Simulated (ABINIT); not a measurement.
ZrO2:

```xyz
6
Lattice="3.5961 0.0000 0.0000 0.0000 3.5961 0.0000 0.0000 0.0000 5.1770" Properties=species:S:1:pos:R:3 pbc="T T T"
Zr    1.7980    1.7980    2.5885
Zr    0.0000    0.0000    0.0000
O     1.7980    0.0000    4.1261
O     1.7980    0.0000    1.5376
O     0.0000    1.7980    3.6394
O     0.0000    1.7980    1.0509
```

- Program: ABINIT 10.8.3 (patched build)
- Task: single point
- Functional: PBE
- Potentials or basis: JTH PAW PBE v2.0
- Cutoff: 626 eV
- k mesh: 7 × 7 × 5
- Occupations: fermi-dirac, width 0.05 eV
- Spin: no spin polarisation

On this cell: pressure 4.6 GPa; largest force 0.052 eV/Å; band gap on the k mesh 4.01 eV, indirect (least direct gap 4.12 eV).

The same run follows on a disturbed copy (atoms moved at random, drawn with an rms of 0.05 Å):

```
Zr O
1.0
     3.59610    0.00000    0.00000
     0.00000    3.59610    0.00000
     0.00000    0.00000    5.17700
Zr O
2 4
Direct
  0.50020 0.50230 0.49149
  0.99803 0.99036 0.99643
  0.49520 0.00148 0.78597
  0.49345 0.00460 0.29768
  0.99265 0.49712 0.69829
  0.98605 0.50142 0.21275
```

Question: What changes?

Answer: The energy moves by +15.0 meV/atom; pressure 4.2 GPa; largest force 1.099 eV/Å; band gap on the k mesh 3.92 eV, indirect (least direct gap 4.01 eV).

Forces in eV/Å, atoms in the order of the input:
```
Zr  -0.191  0.041  0.725
Zr  -0.108  0.283 -0.284
O   -0.014 -0.138  0.861
O   -0.153 -0.226 -0.840
O    0.243  0.170  0.606
O    0.222 -0.129 -1.068
```

Stress tensor (GPa, compression positive):
```
 3.52  0.02  0.02
 0.02  4.94 -0.74
 0.02 -0.74  4.24
```

Caveats: an odd mesh through Γ misses points on the zone boundary, where band edges often lie.

Of two timed runs behind this (PBE single point; inputs of 6 atoms), the shorter took 89 s of wall time and the longer 7.4 min, on one thread of Arm Neoverse V1. Launch command: `abinit run.abi > log 2>&1`. The hosts were shared with other jobs.
